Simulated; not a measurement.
## One relaxed cell of Te3As2 at several levels

A database entry relaxed whole under r2SCAN at zero pressure (C2/m, No. 12):

```
CELL_PARAMETERS angstrom
7.50744 -2.01643 0.05845
7.50744 2.01643 0.05845
-0.84125 0.00000 10.15137
ATOMIC_POSITIONS crystal
Te 0.04074 0.04074 0.28882
Te 0.95926 0.95926 0.71118
Te 0.77813 0.77813 0.33257
Te 0.22187 0.22187 0.66743
Te 0.36817 0.36817 0.02764
Te 0.63183 0.63183 0.97236
As 0.20782 0.20782 0.14126
As 0.79218 0.79218 0.85874
As 0.62196 0.62196 0.43358
As 0.37804 0.37804 0.56642
```

Its volume is 30.75 Å³ an atom, +8.1 % against the entry's 28.45, a cell as deposited in COD (1985).

Single points on this cell with plane-wave PAW DFT (r2SCAN 500 eV, hybrids 420 eV; fermi-dirac occupations of width 0.020 eV; no moments): r2SCAN on a 6×6×4 Γ-centred mesh; r2SCAN with spin-orbit coupling on a 2×2×2 Γ-centred mesh; HSE06 on a 4×4×2 Γ-centred mesh; PBE0 on a 4×4×2 Γ-centred mesh.

**Question.** What does each level give for gap and charges?

**Answer.** The runs give:

```csv
level,"gap (eV), or kind",pressure (GPa),Bader charge of Te (e),Bader charge of As (e)
r2SCAN,0.57,0.0,-0.11,+0.17
r2SCAN with spin-orbit coupling,0.50,1.0,-0.11,+0.16
HSE06,its mesh misses the band edges,-1.0,-0.15,+0.22
PBE0,its mesh misses the band edges,-1.0,-0.15,+0.23
```

Under r2SCAN the gap is 0.57 eV, over mesh and band path. Spin-orbit coupling moves the r2SCAN gap by -0.07 eV. The charge on As goes from +0.17 to +0.22 e under HSE06.

Caveats: the relaxation kept the start's symmetry; hybrid pressures are good to a few tenths of a GPa; no dispersion correction, so weakly bound layers or chains stand too far apart and gaps read wide; pressure is positive in compression.

Cost: 5 timed runs behind this (inputs of 10 atoms) needed 80 s to 6.6 min of wall time each (median 3.1 min), on 4 threads of Intel Xeon Platinum 8488C (Sapphire Rapids). Launch command: `dft run input.yaml --threads 4 --pin off --max-ram 10240MiB --backend cpu --events-out ev --progress --plain --runs-dir out`. The hosts were shared with other jobs. The program was a development build.
